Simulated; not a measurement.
A plane-wave DFT run (scalar-relativistic PAW potentials unless the input names others): input and command.

```yaml
crystal:
  lattice:
    - [5.6186397175, -0.0008532862, 0.0010073752]
    - [-2.80995809, 4.8683617362, 0.0004878825]
    - [0.0012704473, -3.2435879947, 4.6768926837]
  atoms:
    - { symbol: Fe, position: [0.6897087993, 0.8191106512, 0.791074581], spin: 3.83 }
    - { symbol: Fe, position: [0.1897539861, 0.8190569416, 0.2910734325], spin: -3.83 }
    - { symbol: Bi, position: [0.912524191, 0.2645705564, 0.4593509748] }
    - { symbol: Bi, position: [0.412466591, 0.2646394277, 0.9593508847] }
    - { symbol: O, position: [0.9772256417, 0.797543623, 0.6050946723] }
    - { symbol: O, position: [0.5256668095, 0.942105594, 0.6048846619] }
    - { symbol: O, position: [0.4771086026, 0.9421905254, 0.104972623] }
    - { symbol: O, position: [0.380882044, 0.3459844947, 0.6050649933] }
    - { symbol: O, position: [0.0256770592, 0.3459845664, 0.1049261744] }
    - { symbol: O, position: [0.8808862756, 0.7975836195, 0.1051470022] }
basis:
  ecutwfc: 420
kpoints:
  mp_grid: { grid: [6, 8, 6] }
hamiltonian:
  xc: pbe96
scf:
  occupations: { method: gaussian, width: 0.02 }
  max_iter: 60
output:
  forces: true
  eigenvalues: true
  stress: true
magnetization:
  spin_polarized: true
```

```bash
dft run input.yaml --threads 4 --pin off --max-ram 10240MiB --backend cpu --events-out ev --progress --plain --runs-dir out
```

What is wrong with this input?

The program refuses it, because of an unknown functional (hamiltonian.xc: "pbe" → "pbe96"). With the sound run's settings it is accepted.

Abridged log:
```
Error: YAML parse error: error: line 22 column 7: hamiltonian.xc: unknown variant `pbe96`, expected one of `lda`, `lda-pw`, `pw92`, `pbe`, `pbesol`, `rpbe`, `revpbe`, `blyp`, `pbe0`, `revpbe0`, `b3lyp`, `b3lyp5`, `hse06`, `wpbeh`, `hiss`, `lc_wpbe`, `cam_b3lyp`, `hf`, `r2scan`, `r2scanh`, `r2scan0`, `r2scan50`
  --> <input>:22:7
   |
20 |   mp_grid: { grid: [6, 8, 6] }
21 | hamiltonian:
22 |   xc: pbe96
   |       ^ hamiltonian.xc: unknown variant `pbe96`, expected one of `lda`, `lda-pw`, `pw92`, `pbe`, `pbesol`, `rpbe`, `revpbe`, `blyp`, `pbe0`, `revpbe0`, `b3lyp`, `b3lyp5`, `hse06`, `wpbeh`, `hiss`, `lc_wpbe`, `cam_b3lyp`, `hf`, `r2scan`, `r2scanh`, `r2scan0`, `r2scan50`
23 | scf:
24 |   occupations: { method: gaussian, width: 0.02 }
   |
```